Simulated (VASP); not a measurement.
A run of VASP 6.6.1 is set up as follows.

Contents of INCAR:

```
  PREC = Accurate
  ENCUT = 520
  EDIFF = 1E-6
  ISMEAR = 0
  SIGMA = 0.01
  LREAL = Auto
  LASPH = T
  NELM = 150
  ALGO = Normal
  ISIF = 2
  LWAVE = F
  LCHARG = F
  ISPIN = 2
  MAGMOM = 2 0 0 0 0 0 0 0 0 0 0 0 0 0 0 0 0 0 0 0 0 0 0 0 0 0 0 0 0 0 0 0 0 0 0 0 0 0 0 0 0 0 0 0 0 0 0 0
  LORBIT = 11
  LMAXMIX = 4
  GGA = PE
  NBANDS = 226
```

File KPOINTS:

```
regular mesh
0
Gamma
  1 1 1
```

POSCAR

```
Zr15TiS32
1.0
    7.3704169056      6.3829682768      6.7579064593
   -7.3704169056      6.3829682768     -6.7579064593
   -7.3704169056     -6.3829682768      6.7579064593
Ti Zr S
1 15 32
Direct
    0.0000000000      0.7500000000      0.7500000000
    0.2478425933      0.1215782494      0.8738649423
    0.0000000000      0.5020718737      0.5020718737
    0.2478425933      0.8739776510      0.6262643439
    0.0000000000      0.2500000000      0.2500000000
    0.5000000000      0.2500000000      0.7500000000
    0.2496673803      0.6251393007      0.3754876859
    0.7521574067      0.6260223490      0.8737356561
    0.0000000000     -0.0020718737     -0.0020718737
    0.5000000000      0.0007668751      0.5007668751
    0.2496673803      0.3741796944      0.1245280796
    0.7521574067      0.3784217506      0.6261350577
    0.5000000000      0.7500000000      0.2500000000
    0.7503326197      0.1258203056      0.3754719204
    0.5000000000      0.4992331249     -0.0007668751
    0.7503326197      0.8748606993      0.1245123141
    0.4763884669      0.7078282782      0.0176524179
    0.7265418878      0.0835718194      0.1429700684
    0.4776546371      0.4590668386      0.7675208437
    0.7266981344      0.8331430446      0.8920852818
    0.4776546371      0.2101337934      0.5185877985
    0.9762215252      0.2070684102      0.0171913519
    0.7369668747      0.5914579217      0.6455089530
    0.2262191503      0.5829563520      0.1432627983
    0.4763884669      0.9587360490      0.2685601886
    0.9751005489      0.9485838143      0.7649803161
    0.7266981344      0.3346128526      0.3935550898
    0.2256624041      0.3313759903      0.8922097889
    0.9751005489      0.7101202329      0.5265167347
    0.2256758043      0.0826749818      0.6430008224
    0.9762215252      0.4590301732      0.2691531150
    0.2256624041      0.8334526151      0.3942864137
    0.2630331253      0.9085420783      0.8544910470
    0.5223453629      0.2898662066      0.9814122015
    0.2733018656      0.6668569554      0.6079147182
    0.5223453629      0.0409331614      0.7324791563
    0.2734581122      0.4164281806      0.3570299316
    0.7743241957      0.4173250182      0.8569991776
    0.5236115331      0.7921717218      0.4823475821
    0.0248994511      0.7898797671      0.9734832653
    0.2733018656      0.1653871474      0.1064449102
    0.7743375959      0.1686240097      0.6077902111
    0.5236115331      0.5412639510      0.2314398114
    0.0248994511      0.5514161857      0.7350196839
    0.7737808497      0.9170436480      0.3567372017
    0.0237784748      0.2929315898      0.4828086481
    0.7743375959      0.6665473849      0.1057135863
    0.0237784748      0.0409698268      0.2308468850
```

Potentials or basis: VASP PAW PBE potentials, release 64 (Ti_sv, Zr_sv, S).

Launch:

```console
$ cat potpaw_PBE.64/Ti_sv/POTCAR potpaw_PBE.64/Zr_sv/POTCAR potpaw_PBE.64/S/POTCAR > POTCAR
$ mpirun -np 1 vasp_gam > vasp.out
```

Task: Estimate the pressure.

Result: -0.2 GPa.

Task: What does it give for the band gap on the k mesh?

Result: 1.02 eV, direct.

Task: Estimate the largest force.

Result: 0.017 eV/Å.

Task: Estimate the net moment.

Result: 0.00 μB per cell.

Stress tensor (GPa, compression positive):
```
 0.08  0.00  0.00
 0.00 -0.75  0.14
 0.00  0.14 -0.04
```

Timing: the PBE single point behind this (48 atoms in its input) took 13 min (wall time) on one MPI rank of Intel Xeon 6975P-C (Granite Rapids). The host was shared with other jobs, which can slow a run.
